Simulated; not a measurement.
**ZrO2: the effect of Hubbard term**

ZrO2:

```
Zr O
1.0
     4.86771    0.00000    0.00000
     0.00000    4.86771    0.00000
     0.00000    0.00000    3.25880
Zr O
2 4
Direct
  0.50000 0.50000 0.50000
  0.00000 0.00000 0.00000
  0.30560 0.69440 0.00000
  0.80560 0.80560 0.50000
  0.19440 0.19440 0.50000
  0.69440 0.30560 0.00000
```

Measurements of this composition are mostly on another form, of space group No. 14.

Alike in all runs:

- Program: an electronic-structure code
- Task: density of states
- Functional: PBEsol
- Potentials or basis: built-in PAW
- Cutoff: 420 eV (not typed: the program's choice for these potentials)
- k mesh: 5 × 5 × 6
- Occupations: fermi-dirac, width 0.05 eV
- Spin: no spin polarisation
- Hubbard projectors: ortho-atomic (the default)
- Double counting: fll (the default)

```tsv
Hubbard term	gap on the mesh (eV)	pressure (GPa)
none	3.55	-2.8
Zr d U = 2 eV	3.85	-0.8
Zr d U = 3 eV	4.00	0.3
Zr d U = 4 eV	4.16	1.5
Zr d U = 5 eV	4.32	2.7
Zr d U = 6 eV	?	?
Zr d U = 8 eV	4.70	6.7
```

What does the run with Hubbard term Zr d U = 6 eV give?

gap on the mesh 4.46 eV; pressure 3.9 GPa.

Worked out: A parabola through the other rows of the gap on the mesh, of slope 0.137 eV per eV there, gives 4.44 eV, against the run's 4.46. A parabola through the other rows of the pressure, of slope 1.31 GPa per eV there, gives 4.0 GPa, against the run's 3.9.

Caveats: odd divisions of the mesh miss points on the zone boundary, where band edges often lie, so the gap on the mesh can be too wide; the PAW data sets come from PBE, with cores solved anew for the run's functional, which leaves a small shift of forces and pressure.

A k mesh can miss the band edges.

Cost: 7 timed runs behind this (inputs of 6 atoms) took 4.1 to 5.8 s of wall time each (median 5.3 s), on 2 threads of Arm Neoverse V2. Launch command: `dft run input.yaml --threads 2 --pin off --max-ram 5632MiB --backend cpu --events-out ev --progress --plain --runs-dir out`. The hosts were shared with other jobs. The program was a development build.
